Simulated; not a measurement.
How much do the gradients of CaZnGe2O6 depend on the method?

Cell: a measured structure from the Crystallography Open Database (COD) whose atoms were relaxed with PBE, the cell held.

Space group C2/c (No. 15); a = 10.1659, b = 9.0096, c = 5.4369 Å, β = 105.18°.

```
site  Wyckoff  site symmetry       x       y       z
  Ca       4e              2  0.5000  0.8051  0.2500
  Zn       4e              2  0.5000  0.4078  0.2500
  Ge       8f              1  0.2847  0.0990  0.2257
  O9       8f              1  0.1073  0.0930  0.1343
 O13       8f              1  0.3622  0.2640  0.3479
 O17       8f              1  0.3611  0.0323  0.9812
```

One atom of each set is listed; the run and its k-mesh use a cell of 20 atoms with edges of 6.79, 6.79, 5.44 Å.

First run. Method: Kohn–Sham DFT, PBE, plane waves and PAW, scalar-relativistic, 420 eV cutoff, Γ-centred 3×3×4 k-points, Fermi–Dirac smearing 0.02 eV.

```
site  V_zz (10²¹ V/m²)     η
  Ca              2.79  0.76
  Zn             -1.07  0.43
  Ge            -10.51  0.67
  O9              9.99  0.29
 O13             10.72  0.21
 O17              9.87  0.65
```

Second run. The same atoms and settings, except that the functional is r2SCAN and the cutoff is 500 eV.

(1) Given the first result, estimate the second.

Answers

(1) 

```json
{"site": "Ca", "V_zz": "2.86", "η": "0.73", "change of V_zz": "+0.07"}
{"site": "Zn", "V_zz": "-1.07", "η": "0.52", "change of V_zz": "0.00"}
{"site": "Ge", "V_zz": "-10.93", "η": "0.68", "change of V_zz": "-0.42"}
{"site": "O9", "V_zz": "10.11", "η": "0.29", "change of V_zz": "+0.12"}
{"site": "O13", "V_zz": "10.72", "η": "0.20", "change of V_zz": "0.00"}
{"site": "O17", "V_zz": "9.90", "η": "0.66", "change of V_zz": "+0.03"}
```

The largest change of V_zz is on Ge, from -10.51 to -10.93. In per cent, |V_zz| changes by +3 on Ca, 0 on Zn, +4 on Ge, 0 to +1 on O (all sites that start above 0.5).

For the second run: The largest force is 0.5 eV/Å, so the atoms aren't at the calculated equilibrium and relaxing them would move these values. With these PAW files V_zz is typically within 2 to 3 % of all-electron values, but misses above 10 % occur on Zn.

Time and hardware: of two timed runs behind this (inputs of 20 atoms), the shorter took 60 s of wall time and the longer 1.7 min, on one thread of Intel Xeon Platinum 8259CL (Skylake/Cascade Lake). Launch command: `dft run input.yaml --threads 1 --pin off --max-ram 3072MiB --backend cpu --events-out ev --progress --plain --runs-dir out`. The hosts were shared, so the times are rough. The program was a development build.
